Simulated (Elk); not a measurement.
ZnS:

```xyz
2
Lattice="0.0000 2.7020 2.7020 2.7020 0.0000 2.7020 2.7020 2.7020 0.0000" Properties=species:S:1:pos:R:3 pbc="T T T"
Zn    4.0530    4.0530    4.0530
S     0.0000    0.0000    0.0000
```

Base run:

```yaml
Program: Elk 11.2.3 (patched build)
Functional: LDA
Potentials_or_basis: APW+lo
rgkmax: 8
k_mesh: 9 × 9 × 9
Occupations: fermi-dirac, width 0.05 eV
Spin: no spin polarisation
```

Its results: band gap on the k mesh 1.86 eV, direct.

The run is repeated on the same cell with these changes: functional from LDA to PBEsol. What comes out?

Band gap on the k mesh 1.97 eV, direct.

Caveats: some core charge leaks from the spheres.

Wall-clock times with 2 atoms in the input: LDA band structure, 38 s; PBEsol band structure, 41 s. They ran on 2 threads of Arm Neoverse V1. This isn't a like-for-like benchmark. The hosts were shared with other jobs.
